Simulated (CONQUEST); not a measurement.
# BAs (F-43m) in CONQUEST: notebook

The runs below take BAs through equation of state, with PBE.

All numbers are computed with CONQUEST 1.3; they aren't measurements. Logs are shortened: lines on timing, memory, paths and dates and some standing lists are left out, and cuts for length are marked.

## 1. The structure

The structure is cubic, space group F-43m (No. 216). Conventional cell: a = 4.777 Å, b = 4.777 Å, c = 4.777 Å, α = 90.00°, β = 90.00°, γ = 90.00°. As (site symmetry -43m) is surrounded by 4 B at 2.07 Å. B (site symmetry -43m) is surrounded by 4 As at 2.07 Å.

## 2. Equation of state, PBE, 12.81 Å³/atom (volume scaled by 0.94)

Conquest_input

```
IO.Title BAs
IO.Coordinates coords.dat
IO.FractionalAtomicCoords T
IO.Iprint 2
IO.Iprint_init 1
General.NumberOfSpecies 2
General.PseudopotentialType hamann
AtomMove.TypeOfRun static
AtomMove.FullStress T
Grid.PointsAlongX 32
Grid.PointsAlongY 32
Grid.PointsAlongZ 48
DM.SolutionMethod diagon
Diag.MPMesh T
Diag.GammaCentred T
Diag.MPMeshX 8
Diag.MPMeshY 8
Diag.MPMeshZ 6
Diag.kT 0.00183747
minE.SCTolerance 1e-6
SC.MaxIters 100
IO.AtomChargeOutput T
%block ChemicalSpeciesLabel
1 74.920 As
2 10.810 B
%endblock
```

coords.dat

```
    6.2529035295     0.0000000000     0.0000000000
    0.0000000000     6.2529035295     0.0000000000
    0.0000000000     0.0000000000     8.8429409749
4
  0.0000000000   0.5000000000   0.2500000000 1 T T T
  0.5000000000   0.0000000000   0.7500000000 1 T T T
  0.0000000000   0.0000000000   0.0000000000 2 T T T
  0.5000000000   0.5000000000   0.5000000000 2 T T T
```

Potentials or basis: PseudoDojo NC PBE, SZ, grid of 32 × 32 × 48 points.

The run is started by

```sh
$ Conquest
```

What it wrote:

```text
Simulation cell dimensions:     6.2529 a0 x     6.2529 a0 x     8.8429 a0

      Atomic coordinates (a0)
         Atom         X         Y         Z  Species
            1    0.0000    3.1265    2.2107        1
            2    3.1265    0.0000    6.6322        1
            3    0.0000    0.0000    0.0000        2
            4    3.1265    3.1265    4.4215        2

         Monkhorst-Pack mesh:   8 x   8 x   6 gamma-centred
        This calculation includes non-local pseudopotentials,
         with a maximum core radius of      6.96235608

    Job title: BAs
    Job to be run: static calculation

[... 5 lines left out ...]
      Using Fermi-Dirac smearing

    Integration grid size:     32 x   32 x   48

    Integration grid spacing:  0.195 a0 x 0.195 a0 x 0.184 a0

    Number of species:  2
    --------------------------------------------------------
    |   #  mass (au)  Charge (e)  SF Rad (a0)  NSF  Label  |
    --------------------------------------------------------
    |   1     74.920      15.000        7.230    9  As     |
    |   2     10.810       3.000        7.035    4  B      |
    --------------------------------------------------------
          SCF tolerance:                 0.00000100
          SCF iterations:               100

    The functional used will be GGA PBE96

           radial cut-off to be used is taken to be max PAO cut-off radius for this species:    6.962356

           greatest ang. mom. for making density from PAOs:  2

           radial cut-off to be used is taken to be max PAO cut-off radius for this species:    6.814252

           greatest ang. mom. for making density from PAOs:  1
    Minimum blocs/proc is      768. Maximum blocs/proc is      768
    set_atom_dens: In set_atomic_density, electrons :      36.000000000000
 matrix_size & matrix_size_padH =           26          26

    Screened ion int: energy:    -165.833863533278 Ha

    new_SC_potl: Starting.  Tolerance:  0.10000E-05

    PulayMixSC: Starting Pulay mixing, A_up =  0.500 A_dn =  0.500
    PulayMixSC: Spin non-polarised calculation.
          Harris-Foulkes Energy            :      -217.918174198199210 Ha
          (TS=0 as O(N) or entropic contribution is negligible)
          DFT Total Energy                 :      -217.849286690854569 Ha
          Total number of electrons        :        35.999999999999631
    PulayMixSC: Pulay iteration     1 residual:              0.32930E-02
          Harris-Foulkes Energy            :      -217.887199085495809 Ha
          (TS=0 as O(N) or entropic contribution is negligible)
          DFT Total Energy                 :      -217.886692440273947 Ha
          Total number of electrons        :        36.000000052571203
    PulayMixSC: Pulay iteration     2 residual:              0.79336E-03
          Harris-Foulkes Energy            :      -217.886989754563558 Ha
          (TS=0 as O(N) or entropic contribution is negligible)
          DFT Total Energy                 :      -217.887018168168225 Ha
          Total number of electrons        :        36.000000132267772
    PulayMixSC: Pulay iteration     3 residual:              0.37173E-03
          Harris-Foulkes Energy            :      -217.887019148941363 Ha
          (TS=0 as O(N) or entropic contribution is negligible)
          DFT Total Energy                 :      -217.887019113723426 Ha
          Total number of electrons        :        36.000000225181871
    PulayMixSC: Pulay iteration     4 residual:              0.30351E-05
          Harris-Foulkes Energy            :      -217.887019119524780 Ha
          (TS=0 as O(N) or entropic contribution is negligible)
          DFT Total Energy                 :      -217.887019117666540 Ha
          Total number of electrons        :        36.000000243091016
    PulayMixSC: Pulay iteration     5 residual:              0.98977E-06
    PulayMixSC: Reached SCF tolerance of  0.98977E-06 after      5 iterations
      | Number of electrons      =        36.000000
      |* band energy as 2Tr[K.H] =       -37.884885015806674 Ha
      |  screened ion-ion energy =      -165.833863533277906 Ha
      |  Ha correction           =         0.793062397002525 Ha
      |  XC correction           =       -14.961324260518683 Ha
      |* Harris-Foulkes energy   =      -217.887019119524780 Ha
      |* DFT total energy        =      -217.887019117666540 Ha
      |  estimated accuracy      =        -0.000000001858240 Ha

    force: Forces on atoms (Ha/a0)
    force:  Atom   X              Y              Z
    force:     1  -0.0000000000   0.0000000000   0.0000000000
    force:     2   0.0000000000  -0.0000000000   0.0000000000
    force:     3   0.0000000000   0.0000000000  -0.0000000000
    force:     4  -0.0000000000   0.0000000000   0.0000000000

    force: Maximum force :        0.00000000(Ha/a0) on atom         1 in z direction
    force: Force Residual:        0.00000000 Ha/a0
    force: Total stress:        -24.32609799     0.00000000     0.00000000 GPa
                             0.00000000   -24.32609799     0.00000000
                             0.00000000     0.00000000   -24.02878560
    force: Average pressure:     24.22699386 GPa

    force: Finished force
    get_E_and_F: Change in energy during last step of electronic optimisation:  0.29417E-07

    BIBLIOGRAPHY: Please consider citing the following references in the conquest.bib file

    CONQUEST:         Bowler2002pt, Miyazaki2004, Nakata2020
    Basis:            Bowler2019
    DM:               Bowler:2006xr
    Pseudopotentials: Hamann2013, Bowler2019
    XC functional:    Perdew1996
```

Wall time 18 s (1 thread of AMD EPYC 7B13 (Zen 3), shared host); peak memory 0.25 GiB.

Results:

```yaml
Free_energy: -5929.0078 eV
Pressure: 24.2 GPa
Band_gap_on_the_k_mesh: 3.11 eV
Mulliken_charges: As +0.48; B -0.48 e
```

Caveat: the atomic basis is small; Mulliken charges move with the basis; the basis of atomic orbitals isn't converged, which shifts pressures, moduli and gaps; the run breaks the cell's symmetry a little.

## 3. Equation of state, PBE, 13.08 Å³/atom (volume scaled by 0.96)

Conquest_input is that of step 2.

coords.dat

```
    6.2969395124     0.0000000000     0.0000000000
    0.0000000000     6.2969395124     0.0000000000
    0.0000000000     0.0000000000     8.9052172590
4
  0.0000000000   0.5000000000   0.2500000000 1 T T T
  0.5000000000   0.0000000000   0.7500000000 1 T T T
  0.0000000000   0.0000000000   0.0000000000 2 T T T
  0.5000000000   0.5000000000   0.5000000000 2 T T T
```

Potentials or basis: PseudoDojo NC PBE, SZ, grid of 32 × 32 × 48 points.

The run is started by

```sh
$ Conquest
```

Wall time 18 s (1 thread of AMD EPYC 7B13 (Zen 3), shared host); peak memory 0.25 GiB.

The run converged. Its results:

* Free energy: -5929.1577 eV
* Pressure: 19.8 GPa
* Band gap on the k mesh: 3.08 eV
* Mulliken charges: As +0.47; B -0.47 e

Caveat: the atomic basis is small; Mulliken charges move with the basis; the basis of atomic orbitals isn't converged, which shifts pressures, moduli and gaps; the run breaks the cell's symmetry a little.

## 4. Equation of state, PBE, 13.35 Å³/atom (volume scaled by 0.98)

Conquest_input is that of step 3.

coords.dat

```
    6.3403680538     0.0000000000     0.0000000000
    0.0000000000     6.3403680538     0.0000000000
    0.0000000000     0.0000000000     8.9666344913
4
  0.0000000000   0.5000000000   0.2500000000 1 T T T
  0.5000000000   0.0000000000   0.7500000000 1 T T T
  0.0000000000   0.0000000000   0.0000000000 2 T T T
  0.5000000000   0.5000000000   0.5000000000 2 T T T
```

The run is started by

```sh
$ Conquest
```

Run time: 18 s. Hardware: 1 thread of AMD EPYC 7B13 (Zen 3), shared host; peak memory 0.25 GiB.

The run converged. Its results:

* Free energy: -5929.2791 eV
* Pressure: 15.8 GPa
* Band gap on the k mesh: 3.06 eV
* Mulliken charges: As +0.46; B -0.46 e

Caveat: the atomic basis is small; Mulliken charges move with the basis; the basis of atomic orbitals isn't converged, which shifts pressures, moduli and gaps; the run breaks the cell's symmetry a little.

## 5. Equation of state, PBE, 13.63 Å³/atom

Conquest_input is that of step 4.

coords.dat

```
    6.3832096780     0.0000000000     0.0000000000
    0.0000000000     6.3832096780     0.0000000000
    0.0000000000     0.0000000000     9.0272216973
4
  0.0000000000   0.5000000000   0.2500000000 1 T T T
  0.5000000000   0.0000000000   0.7500000000 1 T T T
  0.0000000000   0.0000000000   0.0000000000 2 T T T
  0.5000000000   0.5000000000   0.5000000000 2 T T T
```

The run is started by

```sh
$ Conquest
```

Wall time 18 s (1 thread of AMD EPYC 7B13 (Zen 3), shared host); peak memory 0.24 GiB.

Results (log left out):

```yaml
Free_energy: -5929.3743 eV
Pressure: 12.3 GPa
Band_gap_on_the_k_mesh: 3.04 eV
Mulliken_charges: As +0.45; B -0.45 e
```

Caveat: the atomic basis is small; Mulliken charges move with the basis; the basis of atomic orbitals isn't converged, which shifts pressures, moduli and gaps; the run breaks the cell's symmetry a little.

## 6. Equation of state, PBE, 13.90 Å³/atom (volume scaled by 1.02)

Conquest_input is that of step 5.

coords.dat

```
    6.4254838218     0.0000000000     0.0000000000
    0.0000000000     6.4254838218     0.0000000000
    0.0000000000     0.0000000000     9.0870063648
4
  0.0000000000   0.5000000000   0.2500000000 1 T T T
  0.5000000000   0.0000000000   0.7500000000 1 T T T
  0.0000000000   0.0000000000   0.0000000000 2 T T T
  0.5000000000   0.5000000000   0.5000000000 2 T T T
```

Potentials or basis: PseudoDojo NC PBE, SZ, grid of 32 × 32 × 48 points.

The run is started by

```sh
$ Conquest
```

It took 18 s on 1 thread of AMD EPYC 7B13 (Zen 3), shared host; peak memory 0.23 GiB.

It converged, with:

* Free energy: -5929.4476 eV
* Pressure: 9.3 GPa
* Band gap on the k mesh: 3.02 eV
* Mulliken charges: As +0.44; B -0.44 e

Caveat: the atomic basis is small; Mulliken charges move with the basis; the basis of atomic orbitals isn't converged, which shifts pressures, moduli and gaps; the run breaks the cell's symmetry a little.

## 7. Equation of state, PBE, 14.17 Å³/atom (volume scaled by 1.04)

Conquest_input is that of step 6.

coords.dat

```
    6.4672089119     0.0000000000     0.0000000000
    0.0000000000     6.4672089119     0.0000000000
    0.0000000000     0.0000000000     9.1460145529
4
  0.0000000000   0.5000000000   0.2500000000 1 T T T
  0.5000000000   0.0000000000   0.7500000000 1 T T T
  0.0000000000   0.0000000000   0.0000000000 2 T T T
  0.5000000000   0.5000000000   0.5000000000 2 T T T
```

The run is started by

```sh
$ Conquest
```

Run time: 17 s. Hardware: 1 thread of AMD EPYC 7B13 (Zen 3), shared host; peak memory 0.24 GiB.

The run converged. Its results:

```
Free energy            : -5929.5006 eV
Pressure               : 6.2 GPa
Band gap on the k mesh : 2.99 eV
Mulliken charges       : As +0.43; B -0.43 e
```

Caveat: the atomic basis is small; Mulliken charges move with the basis; the basis of atomic orbitals isn't converged, which shifts pressures, moduli and gaps; the run breaks the cell's symmetry a little.

## 8. Equation of state, PBE, 14.44 Å³/atom (volume scaled by 1.06)

Conquest_input is that of step 7.

coords.dat

```
    6.5084024358     0.0000000000     0.0000000000
    0.0000000000     6.5084024358     0.0000000000
    0.0000000000     0.0000000000     9.2042709934
4
  0.0000000000   0.5000000000   0.2500000000 1 T T T
  0.5000000000   0.0000000000   0.7500000000 1 T T T
  0.0000000000   0.0000000000   0.0000000000 2 T T T
  0.5000000000   0.5000000000   0.5000000000 2 T T T
```

The run is started by

```sh
$ Conquest
```

Run time: 18 s. Hardware: 1 thread of AMD EPYC 7B13 (Zen 3), shared host; peak memory 0.23 GiB.

It converged, with:

- Free energy: -5929.5339 eV
- Pressure: 3.6 GPa
- Band gap on the k mesh: 2.97 eV
- Mulliken charges: As +0.41; B -0.41 e

Caveat: the atomic basis is small; Mulliken charges move with the basis; the basis of atomic orbitals isn't converged, which shifts pressures, moduli and gaps; the run breaks the cell's symmetry a little.

## 9. Equation of state, PBE

Potentials or basis: PseudoDojo NC PBE, SZ, grid of 32 × 32 × 48 points.

This step only gathers the single runs of the series.

What came out:

```yaml
Equilibrium_volume: "14.90 Å³/atom (rough: see the caveat)"
Bulk_modulus: 112 GPa (rough)
```

Energy against volume, from the lowest point:
```
volume (Å³/atom)  energy (meV/atom)
          12.809             131.52
          13.081              94.05
          13.354              63.71
          13.626              39.91
          13.899              21.58
          14.171               8.34
          14.444               0.00
```

Caveat: the minimum lies near or beyond the end of the volumes run; the atomic basis is small; the basis of atomic orbitals isn't converged, which shifts pressures, moduli and gaps.

## 10. For comparison

An earlier run on the cell as given: functional PBE; potentials or basis PseudoDojo NC PBE, DZP, grid cutoff 120 Ha; k mesh 8 × 8 × 6; occupations fermi-dirac, width 0.05 eV; no spin polarisation.

* Pressure: 5.3 GPa
* Band gap on the k mesh: 1.22 eV
* Mulliken charges: As +0.23; B -0.23 e
